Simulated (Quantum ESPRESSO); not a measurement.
# CuO (Tenorite) (C2/c) in Quantum ESPRESSO: single point with PBEsol

Aim: the single point of CuO (Tenorite) with PBEsol.

Everything below comes from runs of Quantum ESPRESSO 7.5. Logs are shortened: lines on timing, memory, paths and dates and some standing lists are left out, and cuts for length are marked.

## Step 1: The undisturbed crystal

It takes space group C2/c (No. 15, monoclinic). The conventional cell has a = 4.684 Å, b = 3.423 Å, c = 5.129 Å, α = 90.00°, β = 99.54°, γ = 90.00°. Cu (site symmetry -1) is surrounded by 4 O at 1.95 to 1.96 Å. Around O (site symmetry 2) lie 4 Cu at 1.95 to 1.96 Å.

## Step 2: Single point, PBEsol (atoms moved at random, drawn with an rms of 0.05 Å)

File pw.in:

```
&CONTROL
  calculation = 'scf'
  prefix = 'pwscf'
  outdir = './tmp'
  pseudo_dir = './pseudo'
  tprnfor = .true.
  tstress = .true.
  disk_io = 'nowf'
/
&SYSTEM
  ibrav = 0
  nat = 4
  ntyp = 2
  ecutwfc = 56
  ecutrho = 448
  nbnd = 34
  occupations = 'smearing'
  smearing = 'fd'
  degauss = 0.00367493
/
&ELECTRONS
  conv_thr = 8d-10
  electron_maxstep = 120
  mixing_beta = 0.5
/
ATOMIC_SPECIES
Cu    63.5460 cu_pbesol_v1.2.uspp.F.UPF
O     15.9990 o_pbesol_v1.2.uspp.F.UPF
CELL_PARAMETERS angstrom
   2.3418500000   -1.7113000000    0.0000000000
   2.3418500000    1.7113000000    0.0000000000
  -0.8500274268    0.0000000000    5.0578693947
ATOMIC_POSITIONS crystal
Cu     0.5063060000   -0.0089130000    0.5000460000
Cu    -0.0030500000    0.5118650000    0.0077660000
O      0.4125810000    0.5821750000    0.7543040000
O      0.5793590000    0.4093460000    0.2516240000
K_POINTS automatic
10 10 5 0 0 0
```

Potentials or basis: GBRV 1.5 PBEsol.

On the command line:

```sh
OMP_NUM_THREADS=1 mpirun -n 2 pw.x -nk 2 -in pw.in > pw.out
```

pw.out:

```text
This program is part of the open-source Quantum ESPRESSO suite
     for quantum simulation of materials; please cite
[... 10 lines left out ...]
     --------------------
     sticks:   dense  smooth     PW     G-vecs:    dense   smooth      PW
     Sum        1021     515    163                43821    15447    2735

     Using Slab Decomposition

     bravais-lattice index     =            0
     lattice parameter (alat)  =       5.4811  a.u.
     unit-cell volume          =     273.5769 (a.u.)^3
     number of atoms/cell      =            4
     number of atomic types    =            2
     number of electrons       =        50.00
     number of Kohn-Sham states=           34
     kinetic-energy cutoff     =      56.0000  Ry
     charge density cutoff     =     448.0000  Ry
     scf convergence threshold =      8.0E-10
     mixing beta               =       0.5000
     number of iterations used =            8  plain     mixing
     Exchange-correlation= SLA  PW   PSX  PSC
                           (   1   4  10   8   0   0   0)

     celldm(1)=   5.481121  celldm(2)=   0.000000  celldm(3)=   0.000000
     celldm(4)=   0.000000  celldm(5)=   0.000000  celldm(6)=   0.000000

     crystal axes: (cart. coord. in units of alat)
               a(1) = (   0.807400  -0.590005   0.000000 )
               a(2) = (   0.807400   0.590005   0.000000 )
               a(3) = (  -0.293064   0.000000   1.743802 )

     reciprocal axes: (cart. coord. in units 2 pi/alat)
               b(1) = (  0.619272 -0.847451  0.104075 )
               b(2) = (  0.619272  0.847451  0.104075 )
               b(3) = ( -0.000000  0.000000  0.573460 )

     PseudoPot. # 1 for Cu read from file:
     cu_pbesol_v1.2.uspp.F.UPF
     Pseudo is Ultrasoft + core correction, Zval = 19.0
     Generated by new atomic code, or converted to UPF format
     Using radial grid of  867 points,  6 beta functions with:
                l(1) =   0
                l(2) =   0
                l(3) =   1
                l(4) =   1
                l(5) =   2
                l(6) =   2
     Q(r) pseudized with  8 coefficients,  rinner =    1.150   1.150   1.150
                                                       1.150   1.150

     PseudoPot. # 2 for O  read from file:
     o_pbesol_v1.2.uspp.F.UPF
     Pseudo is Ultrasoft + core correction, Zval =  6.0
     Generated by new atomic code, or converted to UPF format
     Using radial grid of  737 points,  5 beta functions with:
                l(1) =   0
                l(2) =   0
                l(3) =   1
                l(4) =   1
                l(5) =   2
     Q(r) pseudized with  8 coefficients,  rinner =    0.900   0.900   0.900
                                                       0.900   0.900

     atomic species   valence    mass     pseudopotential
     Cu               19.00    63.54600     Cu( 1.00)
     O                 6.00    15.99900     O ( 1.00)

     No symmetry found

   Cartesian axes

     site n.     atom                  positions (alat units)
         1        Cu     tau(   1) = (   0.2550495  -0.3039817   0.8719811  )
         2        Cu     tau(   2) = (   0.4085411   0.3038024   0.0135424  )
         3        O      tau(   3) = (   0.5821063   0.1000613   1.3153566  )
         4        O      tau(   4) = (   0.7245381  -0.1003085   0.4387824  )

     number of k points=   252  Fermi-Dirac smearing, width (Ry)=  0.0037

     Number of k-points >= 100: set verbosity='high' to print them.

     Dense  grid:    43821 G-vectors     FFT dimensions: (  40,  40,  72)

     Smooth grid:    15447 G-vectors     FFT dimensions: (  27,  27,  48)

     Check: negative core charge=   -0.000002

     Initial potential from superposition of free atoms

     starting charge      48.0000, renormalised to      50.0000
     Starting wfcs are   34 randomized atomic wfcs

     Self-consistent Calculation

     iteration #  1     ecut=    56.00 Ry     beta= 0.50
     Davidson diagonalization with overlap
     ethr =  1.00E-02,  avg # of iterations =  4.3

     total energy              =    -868.83287827 Ry
     estimated scf accuracy    <       4.74699813 Ry

     iteration #  2     ecut=    56.00 Ry     beta= 0.50
     Davidson diagonalization with overlap
     ethr =  9.49E-03,  avg # of iterations =  3.0

     total energy              =    -870.41783298 Ry
     estimated scf accuracy    <       8.78867579 Ry

     iteration #  3     ecut=    56.00 Ry     beta= 0.50
     Davidson diagonalization with overlap
     ethr =  9.49E-03,  avg # of iterations =  2.0

     total energy              =    -871.31723638 Ry
     estimated scf accuracy    <       0.37004236 Ry

     iteration #  4     ecut=    56.00 Ry     beta= 0.50
     Davidson diagonalization with overlap
     ethr =  7.40E-04,  avg # of iterations =  2.1

     total energy              =    -871.34742544 Ry
     estimated scf accuracy    <       0.13254348 Ry

     iteration #  5     ecut=    56.00 Ry     beta= 0.50
     Davidson diagonalization with overlap
     ethr =  2.65E-04,  avg # of iterations =  1.2

     total energy              =    -871.35512975 Ry
     estimated scf accuracy    <       0.08807715 Ry

     iteration #  6     ecut=    56.00 Ry     beta= 0.50
     Davidson diagonalization with overlap
     ethr =  1.76E-04,  avg # of iterations =  1.1

     total energy              =    -871.35451351 Ry
     estimated scf accuracy    <       0.01180429 Ry

     iteration #  7     ecut=    56.00 Ry     beta= 0.50
     Davidson diagonalization with overlap
     ethr =  2.36E-05,  avg # of iterations =  3.0

     total energy              =    -871.35570838 Ry
     estimated scf accuracy    <       0.01105787 Ry

     iteration #  8     ecut=    56.00 Ry     beta= 0.50
     Davidson diagonalization with overlap
     ethr =  2.21E-05,  avg # of iterations =  1.0

     total energy              =    -871.35658692 Ry
     estimated scf accuracy    <       0.00017713 Ry

     iteration #  9     ecut=    56.00 Ry     beta= 0.50
     Davidson diagonalization with overlap
     ethr =  3.54E-07,  avg # of iterations =  2.9

     total energy              =    -871.35660695 Ry
     estimated scf accuracy    <       0.00032507 Ry

     iteration # 10     ecut=    56.00 Ry     beta= 0.50
     Davidson diagonalization with overlap
     ethr =  3.54E-07,  avg # of iterations =  1.0

     total energy              =    -871.35662298 Ry
     estimated scf accuracy    <       0.00001501 Ry

     iteration # 11     ecut=    56.00 Ry     beta= 0.50
     Davidson diagonalization with overlap
     ethr =  3.00E-08,  avg # of iterations =  2.0

     total energy              =    -871.35662529 Ry
     estimated scf accuracy    <       0.00000008 Ry

     iteration # 12     ecut=    56.00 Ry     beta= 0.50
     Davidson diagonalization with overlap
     ethr =  1.67E-10,  avg # of iterations =  3.0

     total energy              =    -871.35662532 Ry
     estimated scf accuracy    <          1.0E-08 Ry

     iteration # 13     ecut=    56.00 Ry     beta= 0.50
     Davidson diagonalization with overlap
     ethr =  2.00E-11,  avg # of iterations =  2.0

     total energy              =    -871.35662532 Ry
     estimated scf accuracy    <          1.7E-09 Ry

     iteration # 14     ecut=    56.00 Ry     beta= 0.50
     Davidson diagonalization with overlap
     ethr =  3.46E-12,  avg # of iterations =  1.5

     End of self-consistent calculation

     Number of k-points >= 100: set verbosity='high' to print the bands.

     the Fermi energy is    11.7061 ev

!    total energy              =    -871.35662532 Ry
     estimated scf accuracy    <          1.4E-10 Ry
     smearing contrib. (-TS)   =      -0.00140116 Ry
     internal energy E=F+TS    =    -871.35522416 Ry

     The total energy is F=E-TS. E is the sum of the following terms:
     one-electron contribution =    -619.72332435 Ry
     hartree contribution      =     336.60486797 Ry
     xc contribution           =     -91.01429649 Ry
     ewald contribution        =    -497.22247129 Ry

     convergence has been achieved in  14 iterations

     Forces acting on atoms (cartesian axes, Ry/au):

     atom    1 type  1   force =    -0.00177817    0.00547434    0.01495944
     atom    2 type  1   force =    -0.00740326    0.00039391   -0.01300020
     atom    3 type  2   force =     0.00374092   -0.01771314   -0.00391543
     atom    4 type  2   force =     0.00544051    0.01184489    0.00195619

     Total force =     0.031586     Total SCF correction =     0.000017

     Computing stress (Cartesian axis) and pressure

          total   stress  (Ry/bohr**3)                   (kbar)     P=      -24.35
  -0.00018248  -0.00001178  -0.00007043          -26.84       -1.73      -10.36
  -0.00001178  -0.00002278  -0.00003070           -1.73       -3.35       -4.52
  -0.00007043  -0.00003070  -0.00029127          -10.36       -4.52      -42.85

=------------------------------------------------------------------------------=
   JOB DONE.
=------------------------------------------------------------------------------=
```

Wall time 2.8 min (2 MPI ranks of Arm Neoverse V2, shared host); peak memory 0.56 GiB.

What came out:

```yaml
Free_energy: -11855.4108 eV
Pressure: -2.4 GPa
Largest_force: 0.476 eV/Å
Band_gap_on_the_k_mesh: none (metal or under the smearing width)
```

Forces on the atoms (eV/Å):
```
Cu  -0.046  0.141  0.385
Cu  -0.190  0.010 -0.334
O    0.096 -0.455 -0.101
O    0.140  0.305  0.050
```

Levels at points of the mesh, in eV from the Fermi level:
```csv
k point,band 21,band 22,band 23,band 24,band 25,band 26,band 27,band 28,band 29,band 30
"(0.00, 0.00, 0.00)",-2.40,-2.24,-2.17,-1.68,0.21,0.95,1.60,5.81,8.05,13.10
"(0.00, -0.50, 0.00)",-2.06,-1.63,-1.55,-1.43,-0.02,0.28,4.77,6.14,6.81,10.93
"(-0.50, -0.50, 0.00)",-2.16,-2.15,-1.64,-1.24,-0.66,1.08,3.17,6.90,8.35,9.89
"(0.50, 0.00, 0.00)",-2.09,-1.63,-1.53,-1.42,-0.02,0.25,4.69,6.14,6.86,10.89
```

Caveat: the run has no spin polarisation; semilocal functionals often make such compounds metallic where correlation or magnetic order opens a gap, which also shifts bond lengths.
